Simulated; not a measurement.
# CuO (Tenorite): the effect of functional

The system is CuO (Tenorite).

```
Cu O
1.0
     2.32891   -1.70190    0.00000
     2.32891    1.70190    0.00000
    -0.85478    0.00000    5.02548
Cu O
2 2
Direct
  0.49680 0.00320 0.50000
  0.00320 0.49680 0.00000
  0.40560 0.57140 0.75370
  0.57140 0.40560 0.25370
```

The cell isn't the ideal one: volume scaled by 0.98.

Alike in all runs:

- Program: an electronic-structure code
- Task: single point
- Potentials or basis: all-electron LAPW, scalar-relativistic
- Basis error allowed: 0.002 eV/atom
- k mesh: 10 × 10 × 5
- Occupations: fermi-dirac, width 0.05 eV
- Spin: no spin polarisation

| functional | cutoff | pressure (GPa) | largest force (eV/Å) |
| --- | --- | --- | --- |
| LDA | 432 eV (chosen from the basis error) | -6.0 | 0.80 |
| PBEsol | 433 eV (chosen from the basis error) | ? | ? |
| r2SCAN | 433 eV (chosen from the basis error) | 2.5 | 0.80 |

Task: What does the run with functional PBEsol give?

Result: Pressure 0.9 GPa; largest force 0.78 eV/Å.

Caveats: the run has no spin polarisation.

Wall times with 4 atoms in the input: LDA single point, 81 s; PBEsol single point, 1.8 min; r2SCAN single point, 1.9 min. They ran on 2 threads of AMD EPYC 7R43 (Zen 3). Each time covers all that its run computed. The hosts were shared, and the program was a development build.
